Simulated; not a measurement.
The system is SrFeO3.

```
Sr Fe O
1.0
     3.82881    0.00000    0.00000
     0.00000    3.82881    0.00000
     0.00000    0.00000    3.82881
Sr Fe O
1 1 3
Direct
  0.00000 0.00000 0.00000
  0.50000 0.50000 0.50000
  0.50000 0.50000 0.00000
  0.50000 0.00000 0.50000
  0.00000 0.50000 0.50000
```

The cell is a database's computed one.

Alike in all runs: program unnamed; functional PBEsol; potentials or basis built-in PAW; cutoff 420 eV (not typed: the program's choice for these potentials); k mesh 5 × 5 × 5; occupations fermi-dirac, width 0.05 eV.

The same cell was started in several ways:

```csv
start,free energy over the lowest (meV/atom),net moment (μB),site or absolute moments (μB),gap
no spin polarisation,192.3,-,-,none (metal or under the smearing width)
"collinear spin, ferromagnetic start of up to 3 μB",0.0,3.10,Sr +0.01; Fe +2.44; O +0.12,none (metal or under the smearing width)
"collinear spin, random start of up to 2.02 μB",0.0,-3.10,Sr -0.01; Fe -2.44; O -0.12,none (metal or under the smearing width)
```

Allowing spin polarisation gains 192 meV/atom. A still lower state may exist.

Caveats: semilocal functionals often make such compounds metallic where correlation or magnetic order opens a gap, which also shifts bond lengths; a cell with one magnetic atom can't hold antiferromagnetic order, which such compounds often take (some runs).

Run times: 3 timed runs behind this (PBEsol single point; inputs of 5 atoms) took 0.98 to 2.4 s of wall time each, on 2 threads of Intel Xeon Platinum 8259CL (Skylake/Cascade Lake). Launch command: `dft run input.yaml --threads 2 --pin off --max-ram 5632MiB --backend cpu --events-out ev --progress --plain --runs-dir out`. The hosts were shared, and the program was a development build.
